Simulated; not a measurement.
**BaF2 (Frankdicksonite): relaxation of cell and atoms with BLYP+D3(BJ)**

Crystal: BaF2 (Frankdicksonite).

```
Ba F
1.0
     0.00000    3.10005    3.10005
     3.10005    0.00000    3.10005
     3.10005    3.10005    0.00000
Ba F
1 2
Direct
  0.00000 0.00000 0.00000
  0.75000 0.75000 0.75000
  0.25000 0.25000 0.25000
```

```yaml
Program: an electronic-structure code
Task: relaxation of cell and atoms
Functional: BLYP
Dispersion: D3(BJ)
Potentials_or_basis: built-in PAW
Cutoff: "420 eV (not typed: the program's choice for these potentials)"
k_mesh: 8 × 8 × 8
Occupations: fermi-dirac, width 0.05 eV
Spin: no spin polarisation
```

```json
{"Relaxed volume": "20.11 Å³/atom", "Relaxed cell": "a = 4.402 Å, b = 4.402 Å, c = 4.402 Å, α = 60.00°, β = 60.00°, γ = 60.00°", "Space group after relaxing (to 0.05 Å)": "Fm-3m (No. 225)", "Energy gained by relaxing": "0.5 meV/atom", "Ionic steps": "5", "Pressure after relaxing": "0.0 GPa", "Band gap on the k mesh": "6.84 eV"}
```

Step by step:
| step | energy change (eV) | largest force (eV/Å) | volume (Å³) |
| --- | --- | --- | --- |
| 1 | 0.0000 | 0.0000 | 59.58 |
| 2 | 0.0006 | 0.0000 | 60.27 |
| 3 | -0.0016 | 0.0000 | 60.27 |
| 4 | -0.0014 | 0.0000 | 60.33 |
| 5 | -0.0016 | 0.0000 | 60.33 |

Final structure:
```
Ba F
1.0
     0.00000    3.11283    3.11283
     3.11283    0.00000    3.11283
     3.11283    3.11283    0.00000
Ba F
1 2
Direct
  0.00000 0.00000 0.00000
  0.75000 0.75000 0.75000
  0.25000 0.25000 0.25000
```

It took 5.6 s on 2 threads of Arm Neoverse V1, on a shared host, peak memory 0.34 GiB.

Caveat: the plane-wave basis is chosen anew once the cell has moved, so the energies of steps on either side of that aren't comparable; the pressure holds a Pulay correction of +0.5 GPa for the finite cutoff; spin-orbit coupling is left out, which moves the levels of the heavy elements; the PAW data sets come from PBE, with cores solved anew for the run's functional, which leaves a small shift of forces and pressure. As with any semilocal functional, this BLYP gap is likely too small.
